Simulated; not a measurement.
# TlI (Pm-3m): notebook, part 2 of 2

Earlier steps stand in the parts before.

### 5 Single point, HSE06 form with a typed share of exact exchange

File input:

```
crystal:
  lattice:
    - [4.198, 0.0, 0.0]
    - [0.0, 4.198, 0.0]
    - [0.0, 0.0, 4.198]
  atoms:
    - { symbol: Tl, position: [0.0, 0.0, 0.0] }
    - { symbol: I, position: [0.5, 0.5, 0.5] }
hamiltonian:
  xc: { exchange: pbe, correlation: pbe, exx: { coeff: 0.2, omega: 0.2 } }
  pseudopotentials: { kind: paw }
kpoints:
  mp_grid: { grid: [3, 3, 3] }
scf:
  occupations: { method: fermi_dirac, width: 0.05 }
output:
  forces: true
  stress: true
  eigenvalues: true
```

Potentials or basis: built-in PAW.

The log of the run:

```text
Warning: output.stress: scf.convergence.dr2_threshold = 1e-7 eV (the SCF's general default) is looser than the 2e-10 eV advised for a printed stress (1e-10 eV for each atom of the cell: 2). What an SCF threshold leaves in a stress goes as its square root, and in the free energy as the threshold itself, and one threshold admits the most on a small cell: of the crystals measured, under no hybrid functional and no lock of the moments, on runs that ended without the residual-converged pass, on stresses that held no estimate of that error, the worst erred by over 100 MPa in a component at 1e-7 eV an atom and by under 5 at 1e-10. Set scf.convergence.dr2_threshold to 2e-10 eV or tighter. The threshold is an SCF's pass mark: one that does not reach it within its budget of iterations ends unconverged, or closes short of it on a stop that the run arms, and scf.convergence.dr2_threshold's page says what that costs each kind of run
Warning: output.stress: scf.exx.energy_threshold = 1e-6 eV is looser than the 2e-8 eV advised for a stress under a hybrid functional (1e-8 eV for each atom of the cell: 2). Every SCF of the exchange loop can meet its threshold on dr2 while the loop round them stops early: no threshold on dr2 bounds what that leaves in the stress. Set scf.exx.energy_threshold to 2e-8 eV or tighter. The threshold is the loop's pass mark: a loop that does not reach it within its budget of cycles ends unconverged, and scf.exx.energy_threshold's page has the law
GPUs: using 1 of 1 available (devices: 1).
Engine: dft, x86_64-unknown-linux-gnu
Pseudopotentials: kind: paw
Pseudopotential: Tl, paw, valence charge 13, recommended cutoff 420 eV (normal), Tl.paw
Pseudopotential: I, paw, valence charge 17, recommended cutoff 420 eV (normal), I.paw
Functional definition: unnamed
  parameter a_1 = 0.2
  parameter omega_1 = 0.2/angstrom
  exchange = pbe_x + (-a_1)*pbe_x_sr(omega_1) + a_1*exact_x_sr(omega_1)
  correlation = pbe_c
device memory: the entry about to start is reckoned to put 0.7 GiB on a device that reports 74.5 GiB free (of which the cap on the GPU budget leaves the run 18.0 GiB)
GPU FFT provider: cuFFT
GPU libraries: cuBLAS 13.8.2, cuFFT 12.4.0, cuSOLVER 12.3.4
Crystal: 2 atoms, lattice volume = 73.982 Å³
Basis set: ecut = 420 eV, 1419 PW (Γ), exchange–correlation on 60×60×60 points (8 copies of the dense FFT grid, shifted against one another)
Bands: 19, of which v1, the nominal top of the filled ones, is band 15 counted from 1 (14 counted from 0)
Symmetry: 48 space group operations
Space group: Pm-3m (ITA 221), of the structure as read, at distance tolerance 4.2e-5 Å
k-points: 4 of 27
Non-local potential: Tl, projectors of the file, l = 0: 2, l = 1: 2, l = 2: 2, l = 3: 1
Non-local potential: I, projectors of the file, l = 0: 2, l = 1: 2, l = 2: 2, l = 3: 2
PAW form: soft (Blöchl's): semilocal exchange-correlation on the pseudo side does not see the compensation charge
PAW frozen core: Tl, regenerated for the run's functional, and the local potential with it (the file was generated under x = pbe(κ = 0.804, μ = 0.2195149727645171), c = pbe(β = 0.06672455060314922))
PAW frozen core: I, regenerated for the run's functional, and the local potential with it (the file was generated under x = pbe(κ = 0.804, μ = 0.2195149727645171), c = pbe(β = 0.06672455060314922))
PAW one-centre angular grid: Tl, 590 points (default); XC on 64 Gauss nodes
PAW one-centre angular grid: I, 590 points (default); XC on 96 Gauss nodes
Initial density: superposition of atomic densities (neutral atoms: chi_scale 0, normalization atom), corrected by the library's trained network
Initial wavefunctions: pseudopotential atomic-orbital guess
GPU buffer pool allocated for 27000 grid points (all kernels)
GPU transforms: local potential and band sums: pruned to the plane-wave sphere, on 30×30×30
Functional: x = pbe(κ = 0.804, μ = 0.2195149727645171), c = pbe(β = 0.06672455060314922), warm-up for x = pbe(κ = 0.804, μ = 0.2195149727645171) + 0.2 (exact − pbe) at short range (hse, ω = 0.2 Å⁻¹), c = pbe(β = 0.06672455060314922)
SCF iter   1: F=—  HF=-18958.278983 eV  |F-HF|=—  |Δ(HF+E_count)|=         —  Δρ=7.83e-4  dr2=5.72e-4  ethr=1.77e-3  ⟨swp⟩=2.0  Hψ=450  notcnv=0
preconditioner: auto → none  [insulator: Δε(μ)=3.114 eV  Ē_g=12.266 eV  σ=0.050 eV  W_gap=1.00  n_scr=18 (ndim 8)  ℏωp=19.3 eV  f_vac=0.000  D(μ)=0.00/eV (n_scr^D=0)]
iter 2 solved again at ethr=1.75e-7 eV; its pass at ethr=1.91e-6 eV (dr2=5.24e-5 eV) is discarded
[... 13 lines left out ...]
SCF iter   1: F=—  HF=-18964.854392 eV  |F-HF|=—  |Δ(HF+E_count)|=         —  Δρ=3.29e-3  dr2=1.04e-2  ethr=1.74e-6  ⟨swp⟩=6.0  Hψ=351  notcnv=0
preconditioner: auto → none  [insulator: Δε(μ)=3.839 eV  Ē_g=13.655 eV  σ=0.050 eV  W_gap=1.00  n_scr=18 (ndim 8)  ℏωp=19.3 eV  f_vac=0.000  D(μ)=0.00/eV (n_scr^D=0)]
SCF iter   2: F=—  HF=-18964.850958 eV  |F-HF|=—  |Δ(HF+E_count)|=   3.43e-3  Δρ=9.00e-4  dr2=7.79e-4  ethr=1.74e-6  ⟨swp⟩=4.2  Hψ=212  notcnv=0
SCF iter   3: F=—  HF=-18964.853677 eV  |F-HF|=—  |Δ(HF+E_count)|=   2.72e-3  Δρ=5.31e-4  dr2=2.23e-4  ethr=1.73e-6  ⟨swp⟩=3.8  Hψ=200  notcnv=0
SCF iter   4: F=—  HF=-18964.853633 eV  |F-HF|=—  |Δ(HF+E_count)|=   4.40e-5  Δρ=1.40e-4  dr2=1.05e-5  ethr=7.14e-7  ⟨swp⟩=3.0  Hψ=155  notcnv=0
SCF iter   5: F=-18964.853634 eV  HF=-18964.853634 eV  |F-HF|=1.66e-7  |Δ(HF+E_count)|=   1.15e-6  Δρ=1.31e-5  dr2=1.64e-6  ethr=3.01e-8  ⟨swp⟩=3.2  Hψ=166  notcnv=0
SCF 2 stopped early in 5 iterations: F = -18964.853634 eV  dr2 = 1.64e-6
hybrid outer 1: dexx = +2.785e-3 eV, tail = 6.92e-6 eV
GPU FFT provider: cuFFT
GPU libraries: cuBLAS 13.8.2, cuFFT 12.4.0, cuSOLVER 12.3.4
GPU buffer pool allocated for 27000 grid points (all kernels)
GPU transforms: local potential and band sums: pruned to the plane-wave sphere, on 30×30×30
Exchange kernel: α = 0.2000, screened, ω = 0.2000 Å⁻¹, Wigner–Seitz truncation, v(0) = 1061.1281 eV·Å³, q-mesh 3×3×3, nearest image of the exchange supercell L = 12.59 Å, pair-density grid 20×20×20, without the augmentation charges, whose exchange is taken in its separable form by FFT convolution over the k-point mesh (sized by the pseudopotential files, 30×30×30 at the most), smooth part of the exact exchange by density-matrix convolution in up to 897.5 MiB of GPU memory as planned if the GPU has room (build and FFT work areas not counted)
Frozen-core exchange: fock
SCF iter   1: F=—  HF=-18964.853551 eV  |F-HF|=—  |Δ(HF+E_count)|=         —  Δρ=2.62e-5  dr2=6.94e-7  ethr=1.15e-7  ⟨swp⟩=4.5  Hψ=170  notcnv=0
preconditioner: auto → none  [insulator: Δε(μ)=3.797 eV  Ē_g=13.618 eV  σ=0.050 eV  W_gap=1.00  n_scr=18 (ndim 8)  ℏωp=19.3 eV  f_vac=0.000  D(μ)=0.00/eV (n_scr^D=0)]
SCF iter   2: F=—  HF=-18964.853551 eV  |F-HF|=—  |Δ(HF+E_count)|=   8.39e-8  Δρ=6.64e-6  dr2=2.71e-8  ethr=2.19e-9  ⟨swp⟩=4.0  Hψ=210  notcnv=0
SCF iter   3: F=-18964.853551 eV  HF=-18964.853551 eV  |F-HF|=1.23e-9  |Δ(HF+E_count)|=   6.66e-8  Δρ=2.64e-6  dr2=4.32e-9  ethr=6.49e-11  ⟨swp⟩=4.5  Hψ=224  notcnv=0
SCF 3 converged in 3 iterations: F = -18964.853551 eV  dr2 = 4.32e-9
  Residual-converged pass: ⟨swp⟩=3.0  Hψ=147  notcnv=0  max |occ|·‖R‖ = 2.1e-6 eV (tolerance 2.4e-6 eV)  dr2=4.32e-9  dr2_onsite=3.10e-10  max |Δocc| = 2.5e-25
hybrid outer 2: dexx = +9.397e-8 eV, tail = 1.00e-8 eV, Δε = 1.70e-3 eV (about 8.52e-5 eV left of the loop's levels)
hybrid SCF converged: 2 outer / 8 inner (+2 warm-up), last move |dexx| = 9.40e-8 eV, tail = 1.00e-8 eV
Stability not checked: this state was not tested for a lower state beside it, because the functional holds exact exchange (a hybrid, or Hartree-Fock), whose exchange loop this test does not read (fock_operator; see scf.lower_state_search)
Free energy (F): -18964.853551 eV
Frozen-core exchange: fock
Harris-Foulkes:  -18964.853551 eV  (|F-HF|=1.23e-9)
Internal energy: -18964.853551 eV  (E = F + TS)
E sigma→0 (E₀):  -18964.853551 eV
Fermi energy:    7.277407 eV
--- Per-component energies (eV) ---
  E_band       = -437.754703
  E_kinetic    = 521.363363
  E_local      = -2881.810979  (includes V_loc(G=0)·N_el)
  E_nonlocal   = 226.057112
  E_hartree    = 1350.776428
  E_xc         = -301.309792
  E_vxc        = -227.219128  (∫ρ·V_xc dr)
  E_exx        = -62.753834  (= α·E_x^exact, valence–valence)
  E_paw        = -14980.691724  (= ΣΔE_a)
  E_vpaw       = -652.187500  (= ΣTr[D̂ρ^β])
  E_aug_tail   = 0.000031  (compensation charges beyond the density's cutoff)
  E_ewald      = -2836.603149
  E_core_change = 0.118991  (= ΣΔE_core)
  E_smearing   = -0.000000  (= −TS)
  E_closure    = 0.000000  (closes the sum)
  Σ components = -18964.853551   (vs F -18964.853551, Δ=0.00e0)
--- Forces (eV/Å), atoms counted from 1 ---
  atom   1  Tl     0.00000000    -0.00000000     0.00000000
  atom   2  I      0.00000000    -0.00000000    -0.00000000
  max |Σ_I F_I| component: 2.52e-29 eV/Å
--- Stress (GPa, compression-positive) ---
        0.994203       0.000000       0.000000
        0.000000       0.994203       0.000000
        0.000000       0.000000       0.994203
  P = ⅓ Tr σ = 0.9942 GPa (9.942 kbar)
--- Band table (eV) ---
  k-point 0: bands = ["-39.8328", "-39.8328", "-39.8328", "-39.8324", "-39.8324", "-6.8288", "-5.5960", "-5.5960", "-5.4946", "-5.4946", "-5.4946", "1.2565", "4.6963", "4.6963", "4.6963", "12.2400", "12.2400", "13.1394", "13.1394"]
  k-point 1: bands = ["-39.8328", "-39.8328", "-39.8328", "-39.8324", "-39.8320", "-6.5410", "-5.5915", "-5.5335", "-5.5241", "-5.5241", "-5.4923", "0.2186", "5.1545", "5.1545", "5.3501", "9.3171", "11.6823", "11.6823", "12.8667"]
  k-point 2: bands = ["-39.8329", "-39.8328", "-39.8328", "-39.8322", "-39.8318", "-6.4509", "-5.5600", "-5.5184", "-5.5148", "-5.4919", "-5.3847", "0.7013", "3.1617", "4.6956", "5.3808", "9.9195", "11.5403", "12.0591", "14.2329"]
  k-point 3: bands = ["-39.8329", "-39.8329", "-39.8329", "-39.8318", "-39.8318", "-6.2681", "-5.5555", "-5.5555", "-5.4887", "-5.4887", "-5.3793", "1.3301", "3.8375", "3.8375", "4.3063", "9.1771", "9.1771", "10.7860", "15.9558"]
```

Run time: 5.3 s. Hardware: 1 × NVIDIA H100 80GB HBM3 with 2 threads of AMD EPYC 7R13 (Zen 3), shared host; peak memory 1.6 GiB.

What came out:

| Property | Result |
| --- | --- |
| Free energy | -18964.8536 eV |
| Pressure | 1.0 GPa |
| Band gap on the k mesh | 3.80 eV, indirect (least direct gap 3.97 eV) |

Levels at points of the mesh, in eV from the valence-band top:
| k point | band 12 | band 13 | band 14 | band 15 | band 16 | band 17 | band 18 | band 19 |
| --- | --- | --- | --- | --- | --- | --- | --- | --- |
| (0.00, 0.00, 0.00) | -4.12 | -0.68 | -0.68 | -0.68 | 6.86 | 6.86 | 7.76 | 7.76 |

Caveat: the k mesh is coarse (spacing up to 0.50 Å⁻¹), so the values aren't converged, least of all with exact exchange; odd divisions of the mesh miss points on the zone boundary, where band edges often lie, so the gap on the mesh can be too wide; spin-orbit coupling is left out, which as a rule narrows the gap of such compounds by several tenths of an eV; the PAW data sets come from PBE, with cores solved anew for the run's functional, which leaves a small shift of forces and pressure; the thresholds are loose for stress. A k mesh can miss the band edges.

### 6 Single point, HSE06 form with a typed share of exact exchange

Edit input of step 5 so:

```diff
@@ -9,3 +9,3 @@
 hamiltonian:
-  xc: { exchange: pbe, correlation: pbe, exx: { coeff: 0.2, omega: 0.2 } }
+  xc: { exchange: pbe, correlation: pbe, exx: { coeff: 0.25, omega: 0.2 } }
   pseudopotentials: { kind: paw }
```

Potentials or basis: built-in PAW.

It took 4.7 s on 1 × NVIDIA H100 80GB HBM3 with 2 threads of AMD EPYC 7R13 (Zen 3), shared host; peak memory 1.6 GiB.

It converged, with:

```yaml
Free_energy: -18966.5102 eV
Pressure: 0.9 GPa
Band_gap_on_the_k_mesh: 3.96 eV, indirect (least direct gap 4.11 eV)
```

Levels at points of the mesh, in eV from the valence-band top:
```
           k point  band 12  band 13  band 14  band 15  band 16  band 17  band 18  band 19
(0.00, 0.00, 0.00)    -4.12    -0.70    -0.70    -0.70     7.04     7.04     7.99     7.99
```

Caveat: the k mesh is coarse (spacing up to 0.50 Å⁻¹), so the values aren't converged, least of all with exact exchange; odd divisions of the mesh miss points on the zone boundary, where band edges often lie, so the gap on the mesh can be too wide; spin-orbit coupling is left out, which as a rule narrows the gap of such compounds by several tenths of an eV; the PAW data sets come from PBE, with cores solved anew for the run's functional, which leaves a small shift of forces and pressure; the thresholds are loose for stress. A k mesh can miss the band edges.

### 7 Summary

| share of exact exchange | gap on the mesh (eV) | pressure (GPa) |
| --- | --- | --- |
| 0.05 | 3.29 | 1.1 |
| 0.1 | 3.46 | 1.1 |
| 0.15 | 3.63 | 1.0 |
| 0.2 | 3.80 | 1.0 |
| 0.25 | 3.96 | 0.9 |

Alike in all rows: task single point; level HSE06 form with a typed share of exact exchange; potentials or basis built-in PAW; no spin polarisation; cell as given; k mesh 3 × 3 × 3; cutoff (eV) 420; smearing fermi-dirac 0.05 eV; the mesh is coarse, so values aren't converged.

Caveats: all runs use coarse meshes; odd divisions of the mesh miss points on the zone boundary, where band edges often lie, so the gap on the mesh can be too wide; spin-orbit coupling is left out, which as a rule narrows the gap of such compounds by several tenths of an eV; the PAW data sets come from PBE, with cores solved anew for the run's functional, which leaves a small shift of forces and pressure; the thresholds are loose for stress.

Absolute energies hang on the potentials; compare differences alone.
